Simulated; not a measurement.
B on a Zn site in ZnSe

Computed with a plane-wave PAW code (scalar-relativistic, PAW set soft_2): PBEsol, collinear spin where a state has unpaired electrons to hold, 420 eV cutoff, k-mesh 2×2×2 shifted by half a step.

The relaxed host crystal (Kohn–Sham gap 1.24 eV over the whole zone):

```
CELL_PARAMETERS angstrom
0.00000 2.81662 2.81662
2.81662 0.00000 2.81662
2.81662 2.81662 0.00000
ATOMIC_POSITIONS crystal
Zn 0.00000 0.00000 0.00000
Se 0.75000 0.75000 0.75000
```

Supercell of 32 atoms, rows of the matrix [[-1,3,-1],[3,-1,-1],[-1,-1,-1]] times the cell vectors; B on a Zn site at (0.000, 0.000, 0.000) in fractions of the cell above. Atoms are relaxed at the host's cell; charged cells sit in a uniform background.

Distances from the B atom (Å), by shell of the perfect crystal:

```csv
shell,perfect crystal,charge +1,charge 0
4 Se,2.44,2.13,2.17
```

```csv
charge,moment of the cell (μB),moment on B (μB),gap of the cell on the mesh (eV),carriers
+1,0.00,0.00,2.68,none in the bands
0,0.49,0.05,0.00,in a band of the host or near its edge
```

On this mesh the host's own supercell has a gap of 3.15 eV.

At charge 0 a carrier lies in a band of the host or at its edge (levels aligned by the semicore states), so it isn't shown to be bound to the defect (semilocal functionals spread carriers too far and can miss a bound one), and no level is taken from that state.

No formation energy is given for the neutral state, since the neutral cell holds a carrier in a band.

No transition between neighbouring charges can be given. At the conduction band bottom the charges +1 and 0 tie once band filling is counted. Lowest charge for a Fermi level at the valence band top: +1, at mid gap: +1 (among the charges +1, 0). With the Fermi level at the valence band top the state +1 costs 1.59 eV, and 2.21 eV with the Fermi level at mid gap, which lies 0.62 eV above the valence band top; atoms are taken from and to the elements' standard states.

Caveats: semilocal functionals make gaps too small, which shifts levels too; small supercell, so energies and levels can be off by tenths of an eV; the atoms kept the symmetry of the start, so a distorted state could lie lower; the program doubts the potential alignment, as is usual in cells this small.

Timing: 6 of the runs behind this took 1.3 s to 1.9 min of wall time each (median 9.2 s), on 8 threads of Arm Neoverse V1. Of these: PBEsol cell relaxation (2 atoms), 2.1 s; PBEsol phonon run, 8.9 s; PBEsol single point (32 atoms), 9.5 s; PBEsol relaxation (2 runs, 32 atoms), 38 s to 1.9 min each. Launch command: `dft run input.yaml --threads 8 --pin off --max-ram 16384MiB --backend cpu --events-out ev --progress --plain --runs-dir out`. The times give a sense of scale, and aren't a controlled comparison. The machines were shared, and the program was a development build.
